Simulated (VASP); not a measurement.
# CoSi (P2_13) in VASP: further runs, part 2 of 2

VASP 6.6.1.

## Step 4: Single point, r2SCAN, collinear spin, ferromagnetic start

INCAR

```
PREC = Accurate
ENCUT = 600
EDIFF = 1E-7
ISMEAR = 1
SIGMA = 0.1
LREAL = F
LASPH = T
NELM = 150
ALGO = Normal
ISIF = 2
LWAVE = F
LCHARG = F
ISPIN = 2
MAGMOM = 1.5 1.5 1.5 1.5 0 0 0 0
LORBIT = 11
LMAXMIX = 4
METAGGA = R2SCAN
LMIXTAU = T
NBANDS = 40
AMIX = 0.2
BMIX = 1E-4
AMIX_MAG = 0.8
BMIX_MAG = 1E-4
KPAR = 4
```

KPOINTS

```
regular mesh
0
Gamma
  8 8 8
```

POSCAR

```
CoSi
1.0
    4.4380000000      0.0000000000      0.0000000000
    0.0000000000      4.4380000000      0.0000000000
    0.0000000000      0.0000000000      4.4380000000
Co Si
4 4
Direct
    0.1400000000      0.1400000000      0.1400000000
    0.3600000000      0.8600000000      0.6400000000
    0.6400000000      0.3600000000      0.8600000000
    0.8600000000      0.6400000000      0.3600000000
    0.8430000000      0.8430000000      0.8430000000
    0.6570000000      0.1570000000      0.3430000000
    0.3430000000      0.6570000000      0.1570000000
    0.1570000000      0.3430000000      0.6570000000
```

Potentials or basis: VASP PAW PBE potentials, release 64 (Co, Si).

Run with:

```bash
cat potpaw_PBE.64/Co/POTCAR potpaw_PBE.64/Si/POTCAR > POTCAR
mpirun -np 4 vasp_std > vasp.out
```

Wall time 2.6 min (4 MPI ranks of Intel Xeon 6975P-C (Granite Rapids), shared host); peak memory 0.45 GiB.

It converged, with:

* Free energy: -91.8632 eV
* Pressure: -7.6 GPa
* Largest force: 0.241 eV/Å
* Band gap on the k mesh: none (metal or under the smearing width)
* Net moment: 0.00 μB per cell
* Valence electrons inside the program's atomic spheres: Co 8.67; Si 1.60

Forces on the atoms (eV/Å):
```
Co   0.139  0.139  0.139
Co  -0.139 -0.139  0.139
Co   0.139 -0.139 -0.139
Co  -0.139  0.139 -0.139
Si  -0.023 -0.023 -0.023
Si   0.023  0.023 -0.023
Si  -0.023  0.023  0.023
Si   0.023 -0.023  0.023
```

Levels at points of the mesh, in eV from the Fermi level:
Spin up:
```
           k point  band 24  band 25  band 26  band 27  band 28  band 29
(0.00, 0.00, 0.00)    -0.83     0.00     0.00     0.00     2.67     2.67
(0.50, 0.00, 0.00)    -0.71    -0.47    -0.47     1.04     1.04     1.57
(0.50, 0.50, 0.00)    -1.07    -0.03    -0.03     0.62     0.62     2.14
(0.50, 0.50, 0.50)    -1.28    -0.19    -0.19    -0.19    -0.19     5.78
```
Spin down:
```csv
k point,band 23,band 24,band 25,band 26,band 27,band 28,band 29,band 30
"(0.00, 0.00, 0.00)",-0.83,-0.83,0.00,0.00,0.00,2.67,2.67,2.67
"(0.50, 0.00, 0.00)",-0.71,-0.71,-0.47,-0.47,1.04,1.04,1.57,1.57
"(0.50, 0.50, 0.00)",-1.07,-1.07,-0.03,-0.03,0.62,0.62,2.14,2.14
"(0.50, 0.50, 0.50)",-1.28,-1.28,-0.19,-0.19,-0.19,-0.19,5.78,5.78
```

Caveat: the starting moments collapsed, and a magnetic state may lie lower; the PAW data sets were made with another functional, which shifts forces and pressure a little.

## Step 5: Relaxation of cell and atoms, r2SCAN, collinear spin, ferromagnetic start

INCAR

```
SYSTEM = CoSi
PREC = Accurate
ENCUT = 600
EDIFF = 1E-6
ISMEAR = 1
SIGMA = 0.1
LREAL = .False.
LASPH = .True.
NELM = 150
ALGO = Normal
ISIF = 3
LWAVE = .False.
LCHARG = .False.
ISPIN = 2
MAGMOM = 1.5 1.5 1.5 1.5 0 0 0 0
LORBIT = 11
LMAXMIX = 4
METAGGA = R2SCAN
LMIXTAU = .True.
IBRION = 2
NSW = 90
EDIFFG = -0.01
AMIX = 0.2
BMIX = 1E-4
AMIX_MAG = 0.8
BMIX_MAG = 1E-4
KPAR = 4
```

KPOINTS

```
regular mesh
0
Gamma
  8 8 8
  0 0 0
```

POSCAR is that of step 4.

Potentials or basis: VASP PAW PBE potentials, release 64 (Co, Si).

Run with:

```bash
cat potpaw_PBE.64/Co/POTCAR potpaw_PBE.64/Si/POTCAR > POTCAR
mpirun -np 4 vasp_std > vasp.out
```

OUTCAR:

```text
SYSTEM = CoSi
   PREC = Accurate
   ENCUT = 600
   EDIFF = 1E-6
   ISMEAR = 1
   LREAL = .False.
   LASPH = .True.
   NELM = 150
   ISIF = 3
   ISPIN = 2
   LORBIT = 11
   METAGGA = R2SCAN
   IBRION = 2
   NSW = 90
   EDIFFG = -0.01
   AMIX = 0.2
   AMIX_MAG = 0.8

 ion  position               nearest neighbor table
   1  0.140  0.140  0.140-   5 2.28   6 2.33   7 2.33   8 2.33   7 2.47   8 2.47   6 2.47   2 2.72
                             4 2.72   2 2.72   4 2.72   3 2.72   3 2.72
   2  0.360  0.860  0.640-   6 2.28   5 2.33   7 2.33   8 2.33   7 2.47   8 2.47   5 2.47   1 2.72
                             3 2.72   1 2.72   3 2.72   4 2.72   4 2.72
   3  0.640  0.360  0.860-   7 2.28   6 2.33   5 2.33   8 2.33   8 2.47   6 2.47   5 2.47   4 2.72
                             2 2.72   2 2.72   4 2.72   1 2.72   1 2.72
   4  0.860  0.640  0.360-   8 2.28   6 2.33   7 2.33   5 2.33   6 2.47   5 2.47   7 2.47   3 2.72
                             1 2.72   1 2.72   3 2.72   2 2.72   2 2.72
   5  0.843  0.843  0.843-   1 2.28   2 2.33   3 2.33   4 2.33   3 2.47   4 2.47   2 2.47   6 2.75
                             7 2.75   8 2.75   6 2.75   8 2.75   7 2.75
   6  0.657  0.157  0.343-   2 2.28   1 2.33   3 2.33   4 2.33   3 2.47   4 2.47   1 2.47   8 2.75
                             5 2.75   5 2.75   7 2.75   7 2.75   8 2.75
   7  0.343  0.657  0.157-   3 2.28   2 2.33   1 2.33   4 2.33   4 2.47   2 2.47   1 2.47   8 2.75
                             5 2.75   8 2.75   6 2.75   6 2.75   5 2.75
   8  0.157  0.343  0.657-   4 2.28   2 2.33   3 2.33   1 2.33   2 2.47   1 2.47   3 2.47   7 2.75
                             5 2.75   7 2.75   5 2.75   6 2.75   6 2.75

  LATTYP: Found a simple cubic cell.
 ALAT       =     4.4380000000

  Lattice vectors:
[... 437 lines left out ...]
  free energy    TOTEN  =       -91.96638803 eV

  energy without entropy =      -91.96869420  energy(sigma->0) =      -91.96715675

 E-fermi :  12.5226     XC(G=0): -14.0894

 val. band max:       12.5135532984   @ k =   0.1250   0.1250   0.1250
 cond. band min:      12.5249412437   @ k =   0.0000   0.0000   0.0000
 fundamental gap:      0.0113879453
 Fermi energy:        12.5226044947

 spin component 1

 k-point     1 :       0.0000    0.0000    0.0000
  band No.  band energies     occupation
      1      -2.1787      1.00000
      2       3.7645      1.00000
      3       3.7645      1.00000
      4       3.7645      1.00000
      5       6.5490      1.00000
      6       6.5490      1.00000
[... 877 lines left out ...]
     33      16.5615      0.00000
     34      17.2184      0.00000

 [... further k-points ...]

 spin component 2

 k-point     1 :       0.0000    0.0000    0.0000
  band No.  band energies     occupation
      1      -2.1787      1.00000
      2       3.7645      1.00000
      3       3.7645      1.00000
      4       3.7645      1.00000
      5       6.5490      1.00000
      6       6.5490      1.00000
[... 914 lines left out ...]
  FREE ENERGIE OF THE ION-ELECTRON SYSTEM (eV)
  ---------------------------------------------------
  free  energy   TOTEN  =       -91.9663880253 eV

  energy  without entropy=      -91.9686941968  energy(sigma->0) =      -91.96715675

 reached required accuracy - stopping structural energy minimisation

 total charge

# of ion       s       p       d       tot
------------------------------------------
    1        0.469   0.685   7.598   8.751
    2        0.469   0.685   7.598   8.751
    3        0.469   0.685   7.598   8.751
    4        0.469   0.685   7.598   8.751
    5        0.711   0.913   0.000   1.624
    6        0.711   0.913   0.000   1.624
    7        0.711   0.913   0.000   1.624
    8        0.711   0.913   0.000   1.624
--------------------------------------------------
tot          4.719   6.392  30.391  41.502

 magnetization (x)

# of ion       s       p       d       tot
------------------------------------------
    1       -0.000  -0.000   0.000   0.000
    2       -0.000  -0.000   0.000   0.000
    3       -0.000  -0.000   0.000   0.000
    4       -0.000  -0.000   0.000   0.000
    5       -0.000  -0.000   0.000  -0.000
    6       -0.000  -0.000   0.000  -0.000
    7       -0.000  -0.000   0.000  -0.000
    8       -0.000  -0.000   0.000  -0.000
--------------------------------------------------
tot         -0.000  -0.000   0.000   0.000
```

Run time: 12 min. Hardware: 4 MPI ranks of Intel Xeon 6975P-C (Granite Rapids), shared host; peak memory 0.43 GiB.

Results:

| Quantity | Value |
| --- | --- |
| Free energy | -91.9664 eV |
| Relaxed volume | 10.53 Å³/atom |
| Relaxed cell | a = 4.383 Å, b = 4.383 Å, c = 4.383 Å, α = 90.00°, β = 90.00°, γ = 90.00° |
| Space group after relaxing (to 0.05 Å) | P2_13 (No. 198) |
| Energy gained by relaxing | 12.9 meV/atom |
| Ionic steps | 13 |
| Pressure after relaxing | 0.0 GPa |
| Largest force after relaxing | 0.004 eV/Å |
| Band gap on the k mesh | none (metal or under the smearing width) |
| Net moment | 0.00 μB per cell |
| Valence electrons inside the program's atomic spheres | Co 8.75; Si 1.62 |

Forces on the atoms (eV/Å):
```
Co   0.001  0.001  0.001
Co  -0.001 -0.001  0.001
Co   0.001 -0.001 -0.001
Co  -0.001  0.001 -0.001
Si   0.002  0.002  0.002
Si  -0.002 -0.002  0.002
Si   0.002 -0.002 -0.002
Si  -0.002  0.002 -0.002
```

The path:
| step | energy change (eV) | largest force (eV/Å) | pressure (GPa) | volume (Å³) |
| --- | --- | --- | --- | --- |
| 1 | 0.0000 | 0.2415 | -7.65 | 87.41 |
| 2 | 0.0386 | 0.4412 | 11.74 | 80.98 |
| 3 | -0.0765 | 0.3360 | 0.23 | 84.43 |
| 4 | -0.0765 | 0.3380 | 0.44 | 84.37 |
| 5 | -0.0932 | 0.2084 | 0.40 | 84.25 |
| 6 | -0.1026 | 0.0332 | 0.49 | 84.03 |
| 7 | -0.1028 | 0.0353 | 0.47 | 84.06 |
| 8 | -0.1025 | 0.0069 | -0.83 | 84.50 |
| 9 | -0.1032 | 0.0205 | -0.16 | 84.23 |
| 10 | -0.1031 | 0.0228 | 0.03 | 84.21 |
| 11 | -0.1032 | 0.0219 | 0.09 | 84.22 |
| 12 | -0.1032 | 0.0211 | -0.06 | 84.23 |
| 13 | -0.1032 | 0.0037 | 0.01 | 84.21 |

Final structure:
```xyz
8
Lattice="4.3831 0.0000 0.0000 0.0000 4.3831 0.0000 0.0000 0.0000 4.3831" Properties=species:S:1:pos:R:3 pbc="T T T"
Co    0.6388    0.6388    0.6388
Co    1.5528    3.7443    2.8304
Co    2.8304    1.5528    3.7443
Co    3.7443    2.8304    1.5528
Si    3.6977    3.6977    3.6977
Si    2.8770    0.6855    1.5061
Si    1.5061    2.8770    0.6855
Si    0.6855    1.5061    2.8770
```

Caveat: the starting moments collapsed, and a magnetic state may lie lower; the PAW data sets were made with another functional, which shifts forces and pressure a little.
